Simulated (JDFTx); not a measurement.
# Pa in JDFTx: convergence with n bands

The system is Pa.

```
Pa
1.0
    -1.97073    1.96568    1.64396
     1.94884   -1.93867    1.58468
     1.98974    1.95768   -1.61122
Pa
1
Direct
  0.98729 0.99508 0.01827
```

The cell isn't the ideal one: cell strained at random at fixed volume.

- Program: JDFTx 1.7.0 (patched build)
- Task: convergence study
- Functional: BLYP
- Potentials or basis: unnamed-code-NC-SR-PBE
- Cutoff: 1143 eV
- Density cutoff: 4572 eV
- k mesh: 7 × 7 × 7
- Occupations: fermi-dirac, width 0.05 eV
- Spin: no spin polarisation

These are the settings of the first run; the series varies n bands, with any setting tied to it.

Hardware: 1 thread of Intel(R) Xeon(R) Platinum 8488C (Sapphire Rapids), with other jobs on the host.

| n bands | energy less the tightest run, at zero smearing (meV/atom) | SCF cycles | CPU time (s) | peak memory (GiB) |
| --- | --- | --- | --- | --- |
| 13 | not converged | - | - | - |
| 14 | not converged | - | - | - |
| 15 | not converged | - | - | - |
| 16 | 0.00 | 94 | 780 | 0.34 |
| 18 | 0.00 | 38 | 400 | 0.34 |
| 22 | 0.00 | 13 | 240 | 0.36 |
| 28 | 0.00 | 9 | 240 | 0.4 |

Against the tightest run, the energy stays within 1 meV/atom from 16 on. The tightest run that finished is the yardstick and may itself not be fully converged.

Caveat, for the tightest run too: the k mesh is coarse (spacing up to 0.36 Å⁻¹), so the values aren't converged.
